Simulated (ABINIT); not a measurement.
# HgS (F-43m) in ABINIT: further runs

Aim: see how the results for HgS move with the level of theory and the settings. Levels: PBE, LDA, PBEsol, r2SCAN. Tasks: single point.

Program: ABINIT 10.8.3 (patched build). These are calculated values, not measurements. Logs are shortened: lines on timing, memory, paths and dates and some standing lists are left out, and cuts for length are marked. The log counts tension as positive stress, the text compression.

## 1. The crystal as given

Symmetry: F-43m, No. 216, cubic system. The conventional cell has a = 5.852 Å, b = 5.852 Å, c = 5.852 Å, α = 90.00°, β = 90.00°, γ = 90.00°. Around Hg (site symmetry -43m) lie 4 S at 2.53 Å. Around S (site symmetry -43m) lie 4 Hg at 2.53 Å.

Measurements of this composition are mostly on another form, of space group No. 152.

## 2. Single point, PBE

Input file run.abi:

```
pp_dirpath "./"
pseudos "Hg.GGA_PBE-JTH.xml, S.GGA_PBE-JTH.xml"

acell 4.1377767515 4.1377767515 4.1377767515 Angstrom
rprim
     0.0000000000     0.7071067812     0.7071067812
     0.7071067812     0.0000000000     0.7071067812
     0.7071067812     0.7071067812     0.0000000000
ntypat 2
znucl 80 16
natom 2
typat 1 2
xcart
     0.0000000000     0.0000000000     0.0000000000
     4.3887750000     4.3887750000     4.3887750000 Angstrom

ecut 544.227725 eV
pawecutdg 40.0

kptopt 1
ngkpt 10 10 10
nshiftk 1
shiftk 0.0 0.0 0.0

ixc 11

nband 13
occopt 3
tsmear 0.00183747

nstep 100
tolvrs 1.0e-9

iomode 3
prtwf 0
prteig 0
prtebands 0
enunit 2
prtden 1
prtvha 1
prtvclmb 1
prtpot 1
```

Potentials or basis: JTH PAW PBE v2.0.

Launch:

```bash
> abinit run.abi > log 2>&1
```

run.abo:

```text
.Version 10.8.3 of ABINIT
 Symmetries : space group F-4 3 m (#216); Bravais cF (face-center cubic)
================================================================================
 Values of the parameters that define the memory need of the present run
     intxc =       0    ionmov =       0      iscf =      17    lmnmax =      18
     lnmax =       6     mgfft =      32  mpssoang =       3    mqgrid =    3001
     natom =       2  nloc_mem =       2    nspden =       1   nspinor =       1
    nsppol =       1      nsym =      24    n1xccc =       1    ntypat =       2
    occopt =       3   xclevel =       2
       mpw =        1456          nfft =       32768          nkpt =          47
 PAW method is used; the additional fine FFT grid is defined by:
   mgfftf=        48    nfftf =    110592
================================================================================
================================================================================

--------------------------------------------------------------------------------
------------- Echo of variables that govern the present computation ------------
--------------------------------------------------------------------------------
 -outvars: echo values of preprocessed input variables --------
            acell      7.8192648305E+00  7.8192648305E+00  7.8192648305E+00 Bohr
              amu      2.00590000E+02  3.20660000E+01
             ecut      2.00000000E+01 Hartree
           enunit           2
              ixc          11
         kptrlatt       10    0    0      0   10    0      0    0   10
          kptrlen      7.81926483E+01
            natom           2
            nband          13
            ngfft          32      32      32
          ngfftdg          48      48      48
             nkpt          47
            nstep         100
             nsym          24
           ntypat           2
           occopt           3
        pawecutdg      4.00000000E+01 Hartree
         pawxcdev           0
        prtebands           0
           prteig           0
           prtpot           1
         prtvclmb           1
           prtvha           1
            prtwf           0
            rprim      0.0000000000E+00  7.0710678120E-01  7.0710678120E-01
                       7.0710678120E-01  0.0000000000E+00  7.0710678120E-01
                       7.0710678120E-01  7.0710678120E-01  0.0000000000E+00
          spgroup         216
           tolvrs      1.00000000E-09
           tsmear      1.83747000E-03 Hartree
            typat      1  2
           useylm           1
           xangst      0.0000000000E+00  0.0000000000E+00  0.0000000000E+00
                       4.3887750001E+00  4.3887750001E+00  4.3887750001E+00
            xcart      0.0000000000E+00  0.0000000000E+00  0.0000000000E+00
                       8.2935827785E+00  8.2935827785E+00  8.2935827785E+00
             xred      0.0000000000E+00  0.0000000000E+00  0.0000000000E+00
                       7.5000000000E-01  7.5000000000E-01  7.5000000000E-01
            znucl       80.00000   16.00000

================================================================================

 chkinp: Checking input parameters for consistency.

================================================================================
== DATASET  1 ==================================================================

--- !DatasetInfo
iteration_state: {dtset: 1, }
dimensions: {natom: 2, nkpt: 47, mband: 13, nsppol: 1, nspinor: 1, nspden: 1, mpw: 1456, }
cutoff_energies: {ecut:  20.0, pawecutdg:  40.0, }
electrons: {nelect:   1.80000000E+01, charge:   0.00000000E+00, occopt:   3.00000000E+00, tsmear:   1.83747000E-03, }
meta: {optdriver: 0, ionmov: 0, optcell: 0, iscf: 17, paral_kgb: 0, }
...

 Exchange-correlation functional for the present dataset will be:
  GGA: Perdew-Burke-Ernzerhof functional - ixc=11
  J.P.Perdew, K.Burke, M.Ernzerhof, PRL 77, 3865 (1996)

 Real(R)+Recip(G) space primitive vectors, cartesian coordinates (Bohr,Bohr^-1):
 R(1)=  0.0000000  5.5290552  5.5290552  G(1)= -0.0904314  0.0904314  0.0904314
 R(2)=  5.5290552  0.0000000  5.5290552  G(2)=  0.0904314 -0.0904314  0.0904314
 R(3)=  5.5290552  5.5290552  0.0000000  G(3)=  0.0904314  0.0904314 -0.0904314
 Unit cell volume ucvol=  3.3805142E+02 bohr^3
 Angles (23,13,12)=  6.00000000E+01  6.00000000E+01  6.00000000E+01 degrees

 Coarse grid specifications (used for wave-functions):

 getcut: wavevector=  0.0000  0.0000  0.0000  ngfft=  32  32  32
         ecut(hartree)=     20.000   => boxcut(ratio)=   2.03284

 Fine grid specifications (used for densities):

 getcut: wavevector=  0.0000  0.0000  0.0000  ngfft=  48  48  48
         ecut(hartree)=     40.000   => boxcut(ratio)=   2.15616

--- Pseudopotential description ------------------------------------------------
- pspini: atom type   1  psp file is ./Hg.GGA_PBE-JTH.xml
[... 74 lines left out ...]

--- !ResultsGS
iteration_state: {dtset: 1, }
comment   : Summary of ground state results
lattice_vectors:
- [  0.0000000,   5.5290552,   5.5290552, ]
- [  5.5290552,   0.0000000,   5.5290552, ]
- [  5.5290552,   5.5290552,   0.0000000, ]
lattice_lengths: [   7.81926,    7.81926,    7.81926, ]
lattice_angles: [ 60.000,  60.000,  60.000, ] # degrees, (23, 13, 12)
lattice_volume:   3.3805142E+02
convergence: {deltae:  1.182E-11, res2:  3.360E-10, residm:  4.443E-06, diffor: null, }
etotal    :  -5.25524273E+01
entropy   :   0.00000000E+00
fermie    :   1.24715829E-01
cartesian_stress_tensor: # hartree/bohr^3
- [ -1.47236458E-04,   0.00000000E+00,   0.00000000E+00, ]
- [  0.00000000E+00,  -1.47236458E-04,   0.00000000E+00, ]
- [  0.00000000E+00,   0.00000000E+00,  -1.47236458E-04, ]
pressure_GPa:   4.3318E+00
xred      :
- [  0.0000E+00,   0.0000E+00,   0.0000E+00, Hg]
- [  7.5000E-01,   7.5000E-01,   7.5000E-01,  S]
cartesian_forces: # hartree/bohr
- [ -0.00000000E+00,  -0.00000000E+00,  -0.00000000E+00, ]
- [ -0.00000000E+00,  -0.00000000E+00,  -0.00000000E+00, ]
force_length_stats: {min:   0.00000000E+00, max:   0.00000000E+00, mean:   0.00000000E+00, }
...

 Integrated electronic density in atomic spheres:
 ------------------------------------------------
 Atom  Sphere_radius  Integrated_density
    1        2.40020          9.97931719
    2        1.90380          3.53715362

================================================================================

 ----iterations are completed or convergence reached----

 Mean square residual over all n,k,spin=   72.738E-10; max=  44.435E-07
 reduced coordinates (array xred) for    2 atoms
       0.000000000000      0.000000000000      0.000000000000
       0.750000000000      0.750000000000      0.750000000000
 rms dE/dt=  0.0000E+00; max dE/dt=  0.0000E+00; dE/dt below (all hartree)
    1       0.000000000000      0.000000000000      0.000000000000
    2       0.000000000000      0.000000000000      0.000000000000

 cartesian coordinates (angstrom) at end:
    1      0.00000000000000     0.00000000000000     0.00000000000000
    2      4.38877500011604     4.38877500011604     4.38877500011604

 cartesian forces (hartree/bohr) at end:
    1     -0.00000000000000    -0.00000000000000    -0.00000000000000
    2     -0.00000000000000    -0.00000000000000    -0.00000000000000
 frms,max,avg= 0.0000000E+00 0.0000000E+00   0.000E+00  0.000E+00  0.000E+00 h/b

 cartesian forces (eV/Angstrom) at end:
    1     -0.00000000000000    -0.00000000000000    -0.00000000000000
    2     -0.00000000000000    -0.00000000000000    -0.00000000000000
 frms,max,avg= 0.0000000E+00 0.0000000E+00   0.000E+00  0.000E+00  0.000E+00 e/A
 length scales=  7.819264830483  7.819264830483  7.819264830483 bohr
              =  4.137776751500  4.137776751500  4.137776751500 angstroms
 Fermi (or HOMO) energy (hartree) =   0.12472   Average Vxc (hartree)=  -0.33469
 Eigenvalues (hartree) for nkpt=  47  k points:
 kpt#   1, nband= 13, wtk=  0.00100, kpt=  0.0000  0.0000  0.0000 (reduced coord)
  -0.36669   -0.13942   -0.13942   -0.13942   -0.10596   -0.10596    0.10502    0.12162
   0.12162    0.12162    0.34217    0.34217    0.34217
      occupation numbers for kpt#   1
   2.00000    2.00000    2.00000    2.00000    2.00000    2.00000    1.99996    1.68644
   1.68644    1.68644    0.00000    0.00000    0.00000
 prteigrs : prtvol=0 or 1, do not print more k-points.

 Fermi (or HOMO) energy (eV) =   3.39369   Average Vxc (eV)=  -9.10741
 Eigenvalues (   eV  ) for nkpt=  47  k points:
 kpt#   1, nband= 13, wtk=  0.00100, kpt=  0.0000  0.0000  0.0000 (reduced coord)
  -9.97807   -3.79377   -3.79377   -3.79377   -2.88337   -2.88337    2.85771    3.30957
   3.30957    3.30957    9.31086    9.31086    9.31086
 prteigrs : prtvol=0 or 1, do not print more k-points.

--- !EnergyTerms
iteration_state     : {dtset: 1, }
comment             : Components of total free energy in Hartree
kinetic             :  1.51157796689787E+01
hartree             :  1.16142434926599E+01
xc                  : -6.92290060364714E+00
Ewald energy        : -4.25368314042583E+01
psp_core            :  2.44972771715986E+00
local_psp           : -3.42523990204719E+01
PAW spherical_terms :  1.97998795478813E+00
internal            : -5.25523921947907E+01
'-kT*entropy'       : -1.45836653331966E-05
total_energy        : -5.25524067784560E+01
total_energy_eV     : -1.43002383900448E+03
...

--- !EnergyTermsDC
iteration_state     : {dtset: 1, }
comment             : '"Double-counting" decomposition of free energy'
band_energy         : -1.67886188775903E+00
Ewald energy        : -4.25368314042583E+01
psp_core            :  2.44972771715986E+00
xc_dc               : -1.08218152156179E+01
PAW spherical_terms :  3.53681239218968E-02
internal            : -5.25524126665535E+01
'-kT*entropy'       : -1.45836653331966E-05
total_energy_dc     : -5.25524272502189E+01
total_energy_dc_eV  : -1.43002439606952E+03
...

--- !EnergyTermsWithPAWCore
iteration_state     : {dtset: 1, }
comment             : 'Components of total free energy, including PAW core contributions'
Total energy        : -2.00219231392229E+04
Total energy DC     : -2.00219231596947E+04
Total energy (eV)   : -5.44824283928738E+05
Total energy DC (eV): -5.44824284485803E+05
...

 Cartesian components of stress tensor (hartree/bohr^3)
  sigma(1 1)= -1.47236458E-04  sigma(3 2)=  0.00000000E+00
  sigma(2 2)= -1.47236458E-04  sigma(3 1)=  0.00000000E+00
  sigma(3 3)= -1.47236458E-04  sigma(2 1)=  0.00000000E+00

-Cartesian components of stress tensor (GPa)         [Pressure=  4.3318E+00 GPa]
- sigma(1 1)= -4.33184616E+00  sigma(3 2)=  0.00000000E+00
- sigma(2 2)= -4.33184616E+00  sigma(3 1)=  0.00000000E+00
- sigma(3 3)= -4.33184616E+00  sigma(2 1)=  0.00000000E+00

== END DATASET(S) ==============================================================
================================================================================

 -outvars: echo values of variables after computation  --------
            acell      7.8192648305E+00  7.8192648305E+00  7.8192648305E+00 Bohr
           etotal     -5.2552427250E+01
            fcart     -0.0000000000E+00 -0.0000000000E+00 -0.0000000000E+00
                      -0.0000000000E+00 -0.0000000000E+00 -0.0000000000E+00
            rprim      0.0000000000E+00  7.0710678120E-01  7.0710678120E-01
                       7.0710678120E-01  0.0000000000E+00  7.0710678120E-01
                       7.0710678120E-01  7.0710678120E-01  0.0000000000E+00
           strten     -1.4723645820E-04 -1.4723645820E-04 -1.4723645820E-04
                       0.0000000000E+00  0.0000000000E+00  0.0000000000E+00
           xangst      0.0000000000E+00  0.0000000000E+00  0.0000000000E+00
                       4.3887750001E+00  4.3887750001E+00  4.3887750001E+00
             xred      0.0000000000E+00  0.0000000000E+00  0.0000000000E+00
                       7.5000000000E-01  7.5000000000E-01  7.5000000000E-01
 Calculation completed.
```

Run time: 87 s. Hardware: 1 thread of Arm Neoverse V1, shared host; peak memory 0.14 GiB.

What came out:

* Free energy: -1430.0244 eV
* Pressure: 4.3 GPa
* Band gap on the k mesh: none (metal or under the smearing width)
* Valence electrons inside the program's atomic spheres: Hg 9.98; S 3.54

(Continued in part 2 of 2.)
